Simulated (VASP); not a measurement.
A run of VASP 6.6.1:

The input INCAR:

```
ADDGRID  = F            
ALGO     = Normal         # electronic algorithm
EDIFF    = 1E-8           # SCF threshold, eV
ENCUT    = 900            # plane-wave cutoff, eV
ISIF     = 2              # what is computed and relaxed
ISMEAR   = 0              # smearing method
LASPH    = T              # aspherical terms in the spheres
LCHARG   = F              # write CHGCAR
LMIXTAU  = T            
LREAL    = F              # projectors in reciprocal space
LWAVE    = F              # write WAVECAR
METAGGA  = R2SCAN         # meta-GGA
NBANDS   = 16             # bands
NELM     = 100            # most SCF steps
PREC     = Accurate       # precision mode
SIGMA    = 0.05           # smearing width, eV
```

Contents of KPOINTS:

```
k-points
0
Gamma
  13 13 13
```

The input POSCAR:

```
GaAs
1.0
   -2.4780500000      2.6317040000      1.4848330000
    2.4780500000     -2.6317040000      1.4848330000
    2.4780500000      2.6317040000     -1.4848330000
As Ga
1 1
Direct
    0.9352960000      0.9226170000     -0.0160280000
    0.5929210000      0.1123900000      0.5106690000
```

Potentials or basis: VASP PAW PBE potentials, release 64 (As, Ga_d).

Command:

```bash
$ cat potpaw_PBE.64/As/POTCAR potpaw_PBE.64/Ga_d/POTCAR > POTCAR
$ mpirun -np 1 vasp_std > vasp.out
```

Hardware: 1 thread of Intel(R) Xeon(R) 6975P-C (Granite Rapids) (shared host).

Question: How long does it take, and how much memory?

Answer: Run time: 70 min on 1 thread of Intel(R) Xeon(R) 6975P-C (Granite Rapids), with other jobs on the host, peak memory 1.6 GiB. Counts: scf iterations 21, k points 1099.
